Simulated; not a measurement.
## FeCo3 (Pm-3m): electronic heat capacity from the density of states

Computed with DFT PBE, scalar-relativistic, plane waves, PAW.

Plane waves to 420 eV, a k mesh through Γ of 12×12×12 on the computed 4-atom cell and Gaussian smearing (0.10 eV); collinear spin from starting moments 2.89 1.86 1.86 1.86 μB.

Relaxed cell: Pm-3m, a = 3.545 Å, b = 3.545 Å, c = 3.545 Å, α = 90.00°, β = 90.00°, γ = 90.00°, 4 atoms in the primitive cell. Whether it is the stable form of this composition wasn't checked.

The density of states at the Fermi level is 3.737 states/eV in the cell of 4 atoms (1 formula unit; both spins, tetrahedra on a 18×18×18 mesh). The run ends with a moment of 7.46 μB a cell (largest on a site 2.63 μB), and the figure is for this state; a paramagnetic sample can have a quite different one. Another magnetic order, if the compound takes it, can change N(E_F) and the shape of the cell a good deal.

Task: What Sommerfeld coefficient does this give?

Result: Per formula unit N(E_F) = 3.737 states/eV. γ = (π²/3) k_B² N(E_F) N_A = 2.357 mJ/(mol K²) per state/eV, so γ = 8.8 mJ/(mol K²), a mole of formula units. This is the bare band result: a measured γ of the same phase and magnetic order is as a rule larger by a factor 1 + λ from phonons and spin fluctuations. N(E_F) at one energy is sensitive to the mesh where the density of states has sharp peaks.

Only parallel moments were tried here.

Only this magnetic start was tried.

Time and hardware: a run of the calculation behind this (4 atoms in its input, 2 SCF iterations) took 42 s of wall time on one thread of Intel Xeon Platinum 8488C (Sapphire Rapids), with a peak memory of 0.66 GiB. Command: `dft run input.yaml --threads 1 --pin off --max-ram 2560MiB --backend cpu --events-out ev --progress --plain --runs-dir out`. The host was shared with other jobs. The program was a development build.
